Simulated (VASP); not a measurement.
# BN (F-43m) in VASP: a series of runs, part 2 of 2

VASP 6.6.1. Earlier steps stand in the parts before.

### Step 4. Single point, LDA (grid = ENCUT=350 dk=0.45 cell=3x3x3 ISMEAR=0 SIGMA=0.05 LREAL=Auto EDIFF=1e-06)

File INCAR:

```
SYSTEM = BN
  PREC = Accurate
  ENCUT = 350
  EDIFF = 1E-6
  ISMEAR = 0
  SIGMA = 0.05
  LREAL = Auto
  LASPH = .TRUE.
  NELM = 120
  ALGO = Fast
  ISIF = 2
  LWAVE = .FALSE.
  LCHARG = .FALSE.
  NBANDS = 126
  NCORE = 1
  KPAR = 2
```

File KPOINTS:

```
regular mesh
0
G
  3 3 3
  0 0 0
```

File POSCAR:

```
BN
1.0
    0.0000000000      5.4390030000      5.4390030000
    5.4390030000      0.0000000000      5.4390030000
    5.4390030000      5.4390030000      0.0000000000
N B
27 27
Direct
    0.0833333333      0.0833333333      0.0833333333
    0.0833333333      0.0833333333      0.4166666667
    0.0833333333      0.0833333333      0.7500000000
    0.0833333333      0.4166666667      0.0833333333
    0.0833333333      0.4166666667      0.4166666667
    0.0833333333      0.4166666667      0.7500000000
    0.0833333333      0.7500000000      0.0833333333
    0.0833333333      0.7500000000      0.4166666667
    0.0833333333      0.7500000000      0.7500000000
    0.4166666667      0.0833333333      0.0833333333
    0.4166666667      0.0833333333      0.4166666667
    0.4166666667      0.0833333333      0.7500000000
    0.4166666667      0.4166666667      0.0833333333
    0.4166666667      0.4166666667      0.4166666667
    0.4166666667      0.4166666667      0.7500000000
    0.4166666667      0.7500000000      0.0833333333
    0.4166666667      0.7500000000      0.4166666667
    0.4166666667      0.7500000000      0.7500000000
    0.7500000000      0.0833333333      0.0833333333
    0.7500000000      0.0833333333      0.4166666667
    0.7500000000      0.0833333333      0.7500000000
    0.7500000000      0.4166666667      0.0833333333
    0.7500000000      0.4166666667      0.4166666667
    0.7500000000      0.4166666667      0.7500000000
    0.7500000000      0.7500000000      0.0833333333
    0.7500000000      0.7500000000      0.4166666667
    0.7500000000      0.7500000000      0.7500000000
    0.0000000000      0.0000000000      0.0000000000
    0.0000000000      0.0000000000      0.3333333333
    0.0000000000      0.0000000000      0.6666666667
    0.0000000000      0.3333333333      0.0000000000
    0.0000000000      0.3333333333      0.3333333333
    0.0000000000      0.3333333333      0.6666666667
    0.0000000000      0.6666666667      0.0000000000
    0.0000000000      0.6666666667      0.3333333333
    0.0000000000      0.6666666667      0.6666666667
    0.3333333333      0.0000000000      0.0000000000
    0.3333333333      0.0000000000      0.3333333333
    0.3333333333      0.0000000000      0.6666666667
    0.3333333333      0.3333333333      0.0000000000
    0.3333333333      0.3333333333      0.3333333333
    0.3333333333      0.3333333333      0.6666666667
    0.3333333333      0.6666666667      0.0000000000
    0.3333333333      0.6666666667      0.3333333333
    0.3333333333      0.6666666667      0.6666666667
    0.6666666667      0.0000000000      0.0000000000
    0.6666666667      0.0000000000      0.3333333333
    0.6666666667      0.0000000000      0.6666666667
    0.6666666667      0.3333333333      0.0000000000
    0.6666666667      0.3333333333      0.3333333333
    0.6666666667      0.3333333333      0.6666666667
    0.6666666667      0.6666666667      0.0000000000
    0.6666666667      0.6666666667      0.3333333333
    0.6666666667      0.6666666667      0.6666666667
```

Potentials or basis: VASP PAW LDA potentials, release 64 (N, B).

Launch:

```console
$ cat potpaw_LDA.64/N/POTCAR potpaw_LDA.64/B/POTCAR > POTCAR
$ mpirun -np 4 vasp_std > vasp.out
```

OUTCAR:

```text
SYSTEM = BN
   PREC = Accurate
   ENCUT = 350
   EDIFF = 1E-6
   ISMEAR = 0
   LREAL = Auto
   LASPH = .TRUE.
   NELM = 120
   ISIF = 2

 Found      4 irreducible k-points:

 Following reciprocal coordinates:
            Coordinates               Weight
  0.000000  0.000000  0.000000      1.000000
  0.333333  0.000000  0.000000      8.000000
  0.333333  0.333333  0.000000      6.000000
 -0.333333  0.333333  0.000000     12.000000
   k-points           NKPTS =      4   k-points in BZ     NKDIM =      4   number of bands    NBANDS=    126
   number of dos      NEDOS =    301   number of ions     NIONS =     54
   total plane-waves  NPLWV = 110592
   dimension x,y,z NGX =    48 NGY =   48 NGZ =   48
   dimension x,y,z NGXF=    96 NGYF=   96 NGZF=   96
   ions per type =              27  27
   NGX,Y,Z   is equivalent  to a cutoff of  10.37, 10.37, 10.37 a.u.
   NGXF,Y,Z  is equivalent  to a cutoff of  20.75, 20.75, 20.75 a.u.
 SYSTEM =  BN
   PREC   = accura    normal or accurate (medium, high low for compatibility)
   ISTART =      0    job   : 0-new  1-cont  2-samecut
   ICHARG =      2    charge: 1-file 2-atom 10-const
   ISPIN  =      1    spin polarized calculation?
   LNONCOLLINEAR =      F non collinear calculations
   LSORBIT =      F    spin-orbit coupling
   LASPH  =      T    aspherical Exc in radial PAW
   ENCUT  =  350.0 eV  25.72 Ry    5.07 a.u.  11.73 11.73 11.73*2*pi/ulx,y,z
   NELM   =    120;   NELMIN=  2; NELMDL= -5     # of ELM steps
   EDIFF  = 0.1E-05   stopping-criterion for ELM
   LREAL  =      T    real-space projection
   EDIFFG = 0.1E-04   stopping-criterion for IOM
   NSW    =      0    number of steps for IOM
   IBRION =     -1    ionic relax: 0-MD 1-quasi-New 2-CG
   NFREE  =      0    steps in history (QN), initial steepest desc. (CG)
   ISIF   =      2    stress and relaxation
   ISYM   =      2    0-nonsym 1-usesym 2-fastsym
   POTIM  = 0.5000    time-step for ionic-motion
   TEBEG  =    0.0;   TEEND  =   0.0 temperature during run
   PSTRESS=    0.0 pullay stress
   NELECT =     216.0000    total number of electrons
   NUPDOWN=      -1.0000    fix difference up-down
   EMIN   =  10.00;   EMAX   =-10.00  energy-range for DOS
   EFERMI =   0.00;   METHOD = LEGACY
   ISMEAR =     0;   SIGMA  =   0.05  broadening in eV -4-tet -1-fermi 0-gaus
   EFERMI_NEDOS =   21; number of points for ismear=-14 and -15
   IALGO  =     68    algorithm
   IMIX   =      4    mixing-type and parameters
     AMIX     =   0.40;   BMIX     =  1.00
     AMIX_MAG =   1.60;   BMIX_MAG =  1.00
  volume/ion in A,a.u.               =       5.96        40.22
  Fermi-wavevector in a.u.,A,eV,Ry     =   1.433387  2.708709 27.954506  2.054598
  Thomas-Fermi vector in A             =   2.552911
   LORBIT       =      0    0 simple, 1 ext, 2 COOP (PROOUT), +10 PAW based schemes
   GGA     = CA    functional components
   LHFCALC =     F    Hartree Fock is set to
   AEXX    =    0.0000 exact exchange contribution
   IVDW    =     0    specifies the selected vdW correction
   LEPSILON=     F    determine dielectric tensor
   LRPA    =     F    only Hartree local field effects (RPA)
 non-spin polarized calculation
 RMM-DIIS sequential band-by-band and
 Gauss-broadening in eV      SIGMA  =   0.05
  energy-cutoff  :      350.00
  volume of cell :      321.80
 maximum number of plane-waves:      4813
   NGX = 23   NGY = 23   NGZ = 23

 number of electron     216.0000014 magnetization

 Free energy of the ion-electron system (eV)
  ---------------------------------------------------
  ext. energy  EPLUGINS =         0.00000000
  ---------------------------------------------------
  free energy    TOTEN  =      -523.25173165 eV

  energy without entropy =     -523.25173165  energy(sigma->0) =     -523.25173165

 E-fermi :   7.5798     XC(G=0): -13.0625

 val. band max:        7.2868840475   @ k =   0.0000   0.0000   0.0000
 cond. band min:      11.7564883618   @ k =   0.3333   0.3333   0.0000
 fundamental gap:      4.4696043143
 Fermi energy:         7.5798328085

 k-point     1 :       0.0000    0.0000    0.0000
  band No.  band energies     occupation
      1     -12.7094      2.00000
      2     -10.1822      2.00000
      3     -10.1822      2.00000
      4     -10.1822      2.00000
      5     -10.1822      2.00000
      6     -10.1822      2.00000
[... 112 lines left out ...]
    119      14.9642      0.00000
    120      14.9642      0.00000

 k-point     2 :       0.3333    0.0000    0.0000
  band No.  band energies     occupation
      1     -12.4115      2.00000
      2     -11.5377      2.00000
      3     -10.4293      2.00000
      4     -10.4293      2.00000
      5     -10.4293      2.00000
      6     -10.1462      2.00000
[... 112 lines left out ...]
    119      16.0344      0.00000
    120      16.0383      0.00000

 k-point     3 :       0.3333    0.3333    0.0000
  band No.  band energies     occupation
      1     -12.3126      2.00000
      2     -11.1517      2.00000
      3     -10.8803      2.00000
      4     -10.8803      2.00000
      5     -10.8803      2.00000
      6     -10.8803      2.00000
[... 112 lines left out ...]
    119      15.3755      0.00000
    120      15.4383      0.00000

 k-point     4 :      -0.3333    0.3333    0.0000
  band No.  band energies     occupation
      1     -11.9216      2.00000
      2     -11.6310      2.00000
      3     -11.6310      2.00000
      4     -10.7829      2.00000
      5     -10.7829      2.00000
      6      -9.7320      2.00000
[... 112 lines left out ...]
    119      15.5099      0.00000
    120      15.6517      0.00000
 [bands above 120 left out]

------------------------ aborting loop because EDIFF is reached ----------------------------------------

  FORCE on cell =-STRESS in cart. coord.  units (eV):
  Direction    XX          YY          ZZ          XY          YZ          ZX
  --------------------------------------------------------------------------------------
  -------------------------------------------------------------------------------------
  Total      -61.3967619    -61.3967619    -61.3967619      0.0000000      0.0000000      0.0000000
  in kB     -305.6807981   -305.6807981   -305.6807981      0.0000000      0.0000000      0.0000000
  external PRESSURE =    -305.6807981 kB  Pullay stress =       0.0000000 kB

 VOLUME and BASIS-vectors are now :
 -----------------------------------------------------------------------------
  energy-cutoff  :      350.00
  volume of cell :      321.80
      direct lattice vectors                 reciprocal lattice vectors
     0.000000000  5.439003000  5.439003000    -0.091928613  0.091928613  0.091928613
     5.439003000  0.000000000  5.439003000     0.091928613 -0.091928613  0.091928613
     5.439003000  5.439003000  0.000000000     0.091928613  0.091928613 -0.091928613

 POSITION                                       TOTAL-FORCE (eV/Angst)
 -----------------------------------------------------------------------------------
      0.90650      0.90650      0.90650         0.000000      0.000000      0.000000
      2.71950      2.71950      0.90650         0.000000      0.000000      0.000000
      4.53250      4.53250      0.90650         0.000000      0.000000      0.000000
      2.71950      0.90650      2.71950         0.000000      0.000000      0.000000
      4.53250      2.71950      2.71950         0.000000      0.000000      0.000000
      6.34550      4.53250      2.71950         0.000000      0.000000      0.000000
[... 46 lines left out ...]
      5.43900      5.43900      7.25200        -0.000000     -0.000000     -0.000000
      7.25200      7.25200      7.25200        -0.000000     -0.000000     -0.000000
 -----------------------------------------------------------------------------------
    total drift:                                0.000025      0.000025      0.000004

  FREE ENERGIE OF THE ION-ELECTRON SYSTEM (eV)
  ---------------------------------------------------
  free  energy   TOTEN  =      -523.2517316507 eV

  energy  without entropy=     -523.2517316507  energy(sigma->0) =     -523.25173165
```

It took 55 s on 4 MPI ranks of Intel Xeon Platinum 8488C (Sapphire Rapids), shared host; peak memory 0.24 GiB.

The run converged, but a check on its numbers failed (symmetry, net force, bounds or a known fault of this set-up), so they aren't taken as properties of the crystal.

Caveat: the cutoff lies under the usual one of these potentials, so the numbers hold a large basis-set error; the pressure on the cell as given is tens of GPa; an odd mesh through Γ misses points on the zone boundary, where band edges often lie.
